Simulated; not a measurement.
InGaN2 (P3m1) from a database of computed structures was put through the program (plane waves). The cell was relaxed with r2SCAN and then strained, so it isn't that functional's minimum.

The cell given to it:
```
In Ga N
1.0
     3.35939    0.00000    0.00000
    -1.67969    2.90931    0.00000
     0.00000    0.00000    5.50482
In Ga N
1 1 2
Direct
  0.00000 0.00000 0.99763
  0.66667 0.33333 0.49548
  0.66667 0.33333 0.14620
  0.00000 0.00000 0.60229
```

Main lines of the log:
```
scf.n_extra_bands = 5 over 18 filled bands (N_el = 36.0): the run solves 23 bands
Functional definition: PBE
  parameter kappa = 0.804
  parameter beta = 0.06672455060314922
  exchange = pbe_x(kappa = kappa, mu = beta*pi^2/3)
  correlation = pbe_c(beta = beta)
Crystal: 4 atoms, lattice volume = 53.801 Å³
Basis set: ecut = 420 eV, 1099 PW (Γ)
Bands: 23, of which v1, the nominal top of the filled ones, is band 18 counted from 1 (17 counted from 0)
Symmetry: 6 space group operations
Space group: P3m1 (ITA 156)
k-points: 100 of 864 (time reversal used)
preconditioner: auto → Resta (q_TF=auto, 2.552 Å⁻¹)  ε∞=4.5  [insulator: Δε(μ)=0.350 eV  σ=0.020 eV  ℏωp=30.4 eV]
SCF 1 converged in 7 iterations: F = -10149.214934 eV  dr2 = 3.02e-8
Free energy (F): -10149.214934 eV
Fermi energy:    9.917425 eV
--- Forces (eV/Å), atoms counted from 1 ---
  atom   1  In      0.00000      0.00000    -0.09386
  atom   2  Ga      0.00000      0.00000      0.11078
  atom   3  N       0.00000      0.00000    -0.03531
  atom   4  N       0.00000      0.00000      0.01843
--- Stress (GPa, compression-positive) ---
        4.730385       0.000000       0.000000
        0.000000       4.730385       0.000000
        0.000000       0.000000       5.034525
  P = ⅓ Tr σ = 4.8318 GPa (48.318 kbar)
--- Band table (eV; the first three rows and the last of 100) ---
  k-point 0: bands = […, 3.1564, 8.5316, 8.5316, 9.4159, 9.7308, 9.7308, 10.0843, 13.0683, 17.2410, 18.8332, …]
  k-point 1: bands = […, 3.5742, 8.4957, 8.5813, 8.5813, 9.6765, 9.6765, 10.9221, 13.0704, 17.0439, 18.8387, …]
  k-point 2: bands = […, 4.5888, 7.2455, 8.6983, 8.6983, 9.5488, 9.5488, 11.8604, 13.0392, 16.5866, 18.6723, …]
  k-point 99: bands = […, 3.6914, 4.4076, 5.7066, 6.2438, 7.9358, 8.4850, 15.0935, 15.1941, 15.6118, 16.8831, …]
```

The file bands.tsv (bands near the Fermi energy, numbered from 0, rounded):
```tsv
# k_distance	band_13	band_14	band_15	band_16	band_17	band_18	band_19	band_20	band_21
# fermi_ev = 9.917425
# [0, 0, 0] at k_distance = 0.000000
# [0.5, 0, 0] at k_distance = 1.079840
# [0.3333333333, 0.3333333333, 0] at k_distance = 1.703286
# [0, 0, 0.5] at k_distance = 3.074576
# [0.5, 0, 0.5] at k_distance = 4.154416
# [0.3333333333, 0.3333333333, 0.5] at k_distance = 4.777862
# levels_relative_to = fermi_ev
0.000	-1.386	-1.386	-0.501	-0.187	-0.187	0.167	3.151	7.324	8.916
1.080	-5.027	-4.076	-2.850	-2.313	-1.083	3.851	4.766	4.931	7.357
1.703	-4.999	-4.782	-3.073	-2.871	-2.560	4.477	6.061	6.116	7.350
3.075	-3.771	-1.145	-1.145	-0.448	-0.448	2.421	3.036	6.400	8.435
4.154	-5.894	-2.367	-2.355	-1.804	-1.678	3.161	3.646	6.140	7.761
4.778	-5.510	-4.211	-3.674	-1.982	-1.432	5.176	5.277	5.694	6.966
```
In order the rows are Γ, M, K, A, L, H.

**Question.** What input produced it? Give the YAML.

**Answer.**
```yaml
crystal:
  # lattice and atoms as above
kpoints:
  mp_grid: { grid: [12, 12, 6] }
  band_path:
    path:
      - [0.0, 0.0, 0.0]
      - [0.5, 0.0, 0.0]
      - [0.3333333333, 0.3333333333, 0.0]
      - [0.0, 0.0, 0.5]
      - [0.5, 0.0, 0.5]
      - [0.3333333333, 0.3333333333, 0.5]
    npoints: 1
hamiltonian:
  xc: pbe
scf:
  occupations: { method: fermi_dirac, width: 0.02 }
  n_extra_bands: 5
output:
  forces: true
  stress: true
  eigenvalues: true
```
A single point prints forces and stress when the output block asks for them. This is the file that was run; thresholds and some counts can't be read off the log exactly.

Run as `dft run input.yaml --threads 4 --pin off --max-ram 4608MiB --backend cpu --events-out ev --progress --plain --runs-dir out`. It took 8.1 s on 4 threads of Intel(R) Xeon(R) Processor @ 2.50GHz (Skylake/Cascade Lake), on a shared host, load about 0.9 per core; peak host memory 0.49 GiB.

(Simulation; spin polarisation is off.)

No spin-orbit coupling is included; it can move band edges with weight on the heavy atoms by tenths of an eV.
